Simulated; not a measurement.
**LaBi under changes of volume**

One of the cells (35.368 Å³/atom); the others are scaled copies at fixed shape and fractional positions:

```
CELL_PARAMETERS angstrom
0.00000 3.28250 3.28250
3.28250 0.00000 3.28250
3.28250 3.28250 0.00000
ATOMIC_POSITIONS crystal
Bi 0.50000 0.50000 0.50000
La 0.00000 0.00000 0.00000
```

| Item | Value |
| --- | --- |
| Program | unnamed code |
| Functional | PBEsol |
| Dispersion | D4 |
| Potentials or basis | built-in PAW |
| Cutoff | 420 eV (not typed: the program's choice for these potentials) |
| k mesh | 7 × 7 × 7 |
| Occupations | fermi-dirac, width 0.05 eV |
| Spin | no spin polarisation |

| volume (Å³/atom) | energy over the lowest point (meV/atom) | pressure (GPa) |
| --- | --- | --- |
| 33.246 | 9.63 | 2.4 |
| 33.954 | 2.05 | 1.1 |
| 34.661 | 0.00 | -0.1 |
| 35.368 | 2.92 | -1.2 |
| 36.076 | ? | ? |
| 36.783 | 21.65 | -3.0 |
| 37.490 | 36.57 | -3.8 |

Problem. What does the run at 36.076 Å³/atom give?

Solution. Energy over the lowest point 10.30 meV/atom; pressure -2.1 GPa.

Worked out: A Birch-Murnaghan fit of order 3 (a polynomial in V^(-2/3)) to the other rows has its minimum at 34.59 Å³/atom with B0 = V·E''(V) = 56 GPa and B' = 4.4. It gives 10.30 meV/atom at 36.076 Å³/atom, against the run's 10.30, and -dE/dV = -2.1 GPa, against -2.1.

Energies are extrapolated to zero smearing.

Caveats: pairwise dispersion overbinds metals, which lowers pressure and volume; the PAW data sets come from PBE, with cores solved anew for the run's functional, which leaves a small shift of forces and pressure.

Cost: 7 timed runs behind this (PBEsol+D4 single point; inputs of 2 atoms) took 0.84 to 1.1 s of wall time each (median 0.87 s), on 2 threads of AMD EPYC 7B13 (Zen 3). Launch command: `dft run input.yaml --threads 2 --pin off --max-ram 5120MiB --backend cpu --events-out ev --progress --plain --runs-dir out`. The hosts were shared with other jobs. The program was a development build.
